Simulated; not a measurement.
# 17O nuclear quadrupole resonance in LaH3O3

Cell: a Materials Project structure (computed, not necessarily an observed phase).

Space group P2_1/m (No. 11); a = 6.5153, b = 3.8330, c = 6.5324 Å, β = 119.89°.

```csv
site,Wyckoff,site symmetry,x,y,z
La,2e,m,0.8333,0.7500,0.1674
H3,2e,m,0.7742,0.7500,0.6424
H4,2e,m,0.3635,0.7500,0.2221
H5,2e,m,0.3593,0.7500,0.6328
O9,2e,m,0.8900,0.7500,0.8088
O10,2e,m,0.4174,0.7500,0.1086
O11,2e,m,0.1921,0.7500,0.5808
```

One atom of each set is listed.

Method: Kohn–Sham DFT, PBE, plane waves and PAW (field gradients read without the response of the frozen cores, which leaves them typically 4 to 6 % off), with spin–orbit coupling, 420 eV cutoff, Γ-centred 4×6×4 k-points, Fermi–Dirac smearing 0.02 eV.

17O: I = 5/2, Q = -25.58 mb (year-2017 value). Static lattice, zero field.

Task: Predict the zero-field 17O lines of each site.

Result: For I = 5/2 and η = 0 the lines are 3|C_Q|/20 and twice that; η pulls their ratio below 2.

```
site  atoms  V_zz (10²¹ V/m²)  C_Q (MHz)     η  line frequencies (MHz)
  O9      2             12.79      -7.91  0.05              1.19, 2.37
 O10      2             12.75      -7.89  0.06              1.19, 2.36
 O11      2             12.81      -7.92  0.05              1.19, 2.38
```

At O9, O10 and O11 V_zz points along its bond to H (within 3°) in each case.

Hardware: 1 thread of Intel Xeon 6975P-C (Granite Rapids) (x86_64; 16 cores open to the job, memory cap 3.0 GiB, no GPU), a shared host with a load of 0.9 a core. Wall time 1.7 min, CPU time 1.7 min, peak memory 1.1 GiB.
